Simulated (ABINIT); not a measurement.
# SnAs: equation of state with LDA

SnAs:

```
CELL_PARAMETERS angstrom
0.00000 2.84050 2.84050
2.84050 0.00000 2.84050
2.84050 2.84050 0.00000
ATOMIC_POSITIONS crystal
Sn 0.00000 0.00000 0.00000
As 0.50000 0.50000 0.50000
```

```
Program             : ABINIT 10.8.3 (patched build)
Task                : equation of state
Functional          : LDA
Potentials or basis : JTH PAW LDA v2.0
Cutoff              : 571 eV
k mesh              : 8 × 8 × 8
Occupations         : fermi-dirac, width 0.05 eV
Spin                : no spin polarisation
Fine-grid cutoff    : 1142.88 eV
```

```
Equilibrium volume                      : 22.82 Å³/atom
Bulk modulus                            : 75 GPa
Pressure derivative of the bulk modulus : 4.9 (rough: it moves with the points fitted)
```

Energy against volume, from the lowest point:
| volume (Å³/atom) | energy (meV/atom) |
| --- | --- |
| 21.543 | 18.54 |
| 22.002 | 7.20 |
| 22.460 | 1.14 |
| 22.918 | 0.00 |
| 23.377 | 2.88 |
| 23.835 | 9.52 |
| 24.294 | 19.56 |

Wall time 120 s on 1 thread of Arm Neoverse V2 (shared host), peak memory 0.14 GiB.

Caveat: the cutoff is too short for stress, so the log's stress isn't used; pressures at fixed basis lie under the slope of the energies. LDA usually gives volumes a few per cent too small.
